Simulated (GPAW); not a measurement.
Crystal: CrBr2.

```
Br Cr
1.0
     3.74467   -1.83106    0.00000
     3.74467    1.83106    0.00000
    -0.72685    0.00000    6.46595
Br Cr
2 1
Direct
  0.35423 0.35423 0.76677
  0.64577 0.64577 0.23323
  0.00000 0.00000 0.00000
```

The cell is a database's computed one.

Base run:

```yaml
Program: GPAW 26.7.0
Functional: LDA
Potentials_or_basis: the program's PAW data sets (release 1.2.1) made for this functional
Cutoff: 450 eV
Basis: pw
k_mesh: 7 × 7 × 4
Occupations: fermi-dirac, width 0.05 eV
Spin: collinear spin, ferromagnetic start
Starting_moments: "[0.0, 0.0, 4.0] μB"
```

Its results: band gap on the k mesh 0.29 eV, indirect (least direct gap 0.45 eV); pressure -4.2 GPa; net moment 4.00 μB per cell; site moments Br -0.02; Cr +3.45 μB; largest force 0.559 eV/Å.

Task: The run is repeated on the same cell with these changes: functional from LDA to PBEsol; potentials or basis from the program's PAW data sets (release 1.2.1) made for this functional to PAW data sets generated in the run's folder for this functional. What comes out?

Result: Band gap on the k mesh 0.41 eV, indirect (least direct gap 0.57 eV); pressure -2.3 GPa; net moment 4.00 μB per cell; site moments Br -0.03; Cr +3.46 μB; largest force 0.344 eV/Å.

Caveats: the cutoff is short for stress and forces, so pressures can be off by a GPa or more; an odd mesh through Γ misses points on the zone boundary, where band edges often lie; this functional lacks dispersion, which binds the layers, so the pressure and a relaxed spacing across them are unreliable (some runs).

Wall-clock times with 3 atoms in the input: PBEsol single point, 1.7 min; LDA single point, 2.1 min. They ran on one thread of Arm Neoverse V1. Each time covers all that its run computed. The hosts were shared with other jobs.
